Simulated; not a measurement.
## Varying the input for TiRh

The reference input for the program (plane-wave DFT with PAW):

```yaml
crystal:
  lattice:
    - [2.988, 0.0, 0.0]
    - [0.0, 2.988, 0.0]
    - [0.0, 0.0, 3.35]
  atoms:
    - { symbol: Ti, position: [0.5, 0.5, 0.5] }
    - { symbol: Rh, position: [0.0, 0.0, 0.0] }
basis:
  ecutwfc: 420
kpoints:
  mp_grid: { grid: [6, 6, 4] }
hamiltonian:
  xc: pbe
scf:
  occupations: { method: gaussian, width: 0.1 }
output:
  forces: true
  stress: true
  eigenvalues: true
```

Command:

```bash
dft run input.yaml --threads 1 --pin off --max-ram 1331MiB --backend cpu --events-out ev --progress --plain --runs-dir out
```

The run converges in 6 SCF iterations on 30 irreducible k-points: pressure 0.50 GPa, no gap.

The inputs are trials, many of them unsound on purpose. Their numbers show the effect of the settings and aren't properties of the material. Each trial's input is given as a difference from the reference's; energies are extrapolated to zero smearing where there is one, and pressure is positive in compression.

Trial 1:

```diff
 basis:
-  ecutwfc: 420
+  ecutwfc: 630
 kpoints:
-  mp_grid: { grid: [6, 6, 4] }
+  mp_grid: { grid: [4, 3, 2], shift: [0.97, 0.01, 0.38] }
 scf:
-  occupations: { method: gaussian, width: 0.1 }
+  occupations: { method: cold, width: "0.02 Ry" }
+  convergence: { dr2_threshold: "1e-12 eV" }
```

The run converges in 11 SCF iterations on 24 irreducible k-points: energy 83.4 meV per atom below the reference, pressure -0.88 GPa, no gap. It warns that the mesh lowers the symmetry.

Trial 2 (strained):

```diff
 crystal:
   lattice:
-    - [2.988, 0.0, 0.0]
-    - [0.0, 2.988, 0.0]
-    - [0.0, 0.0, 3.35]
+    - [2.9929638831, -0.0009552508, -0.0234002382]
+    - [-0.0009552508, 2.9672486642, 0.0102021453]
+    - [-0.0262352068, 0.0114381481, 3.3358884573]
 hamiltonian:
+  dispersion: d3bjatm
```

The run converges in 6 SCF iterations on 76 irreducible k-points: pressure -3.07 GPa, no gap.

Trial 3:

```diff
 scf:
-  occupations: { method: gaussian, width: 0.1 }
+  occupations: { method: fermi_dirac, width: 0.055 }
```

The run converges in 6 SCF iterations on 30 irreducible k-points: energy 0.39 meV per atom below the reference, pressure 0.53 GPa, no gap.

Trial 4:

```diff
 hamiltonian:
+  dispersion: d3bj
 scf:
-  occupations: { method: gaussian, width: 0.1 }
+  occupations: { method: tetrahedron }
```

The run converges in 7 SCF iterations on 30 irreducible k-points: pressure -6.47 GPa, no gap. It warns that the printed bands weren't solved further after the SCF; that forces and stress under tetrahedra may miss the energy's slope.

Trial 5:

```diff
 hamiltonian:
-  xc: pbe
+  xc: pw92
 scf:
-  occupations: { method: gaussian, width: 0.1 }
+  occupations: { method: methfessel_paxton, width: 0.02 }
+magnetization:
+  spin_polarized: true
```

The run converges in 18 SCF iterations on 30 irreducible k-points: pressure -12.13 GPa, no gap, cell moment 0.00 μB. It warns that no starting moments were given; that the state wasn't tested for a lower one.

Trial 6:

```diff
 basis:
-  ecutwfc: 420
+  ecutwfc: 340
 hamiltonian:
-  xc: pbe
+  xc: revpbe
+magnetization:
+  spin_polarized: true
+  initial_magnetization: 4.0
```

The run converges in 16 SCF iterations on 30 irreducible k-points: pressure 3.34 GPa, no gap, cell moment 0.00 μB. It warns that the cutoff lies under the recommended one, 420 eV for these potentials; that the starting moments were lost.

Trial 7 (volume scaled):

```diff
 crystal:
   lattice:
-    - [2.988, 0.0, 0.0]
-    - [0.0, 2.988, 0.0]
-    - [0.0, 0.0, 3.35]
+    - [2.8381860892, 0.0, 0.0]
+    - [0.0, 2.8381860892, 0.0]
+    - [0.0, 0.0, 3.1820359434]
 basis:
-  ecutwfc: 420
+  ecutwfc: "19 Ha"
 kpoints:
-  mp_grid: { grid: [6, 6, 4] }
+  mp_grid: { grid: [2, 4, 2] }
 scf:
-  occupations: { method: gaussian, width: 0.1 }
+  occupations: { method: cold, width: 0.23 }
+  eigensolver: { kind: davidson, full_accuracy: true }
+  max_iter: 86
 output:
+  dos: {}
```

The run converges in 6 SCF iterations on 12 irreducible k-points: energy 677 meV per atom above the reference, pressure 44.21 GPa, no gap. It warns that the mesh lowers the symmetry.

Trial 8:

```diff
 basis:
-  ecutwfc: 420
+  ecutwfc: 370
 kpoints:
-  mp_grid: { grid: [6, 6, 4] }
+  mp_grid: { grid: [4, 4, 2] }
 scf:
-  occupations: { method: gaussian, width: 0.1 }
+  occupations: { method: tetrahedron }
 output:
-  forces: true
-  stress: true
+  forces: false
+  stress: false
```

The run converges in 8 SCF iterations on 12 irreducible k-points: energy 160 meV per atom above the reference, no gap. It warns that the printed bands weren't solved further after the SCF; that the cutoff lies under the recommended one, 420 eV for these potentials.

Run times: 9 timed runs behind this (inputs of 2 atoms) took 1.5 to 9.7 s of wall time each (median 3 s), on one thread (processor not recorded). Among them: PBE single point (5 runs), 1.5 to 4.1 s each; PBE+D3(BJ) single point, 2.9 s; PBE+D3(BJ)+ATM single point, 4.5 s; revPBE single point, 9.7 s. The times give a sense of scale, and aren't a controlled comparison. The program was a development build.
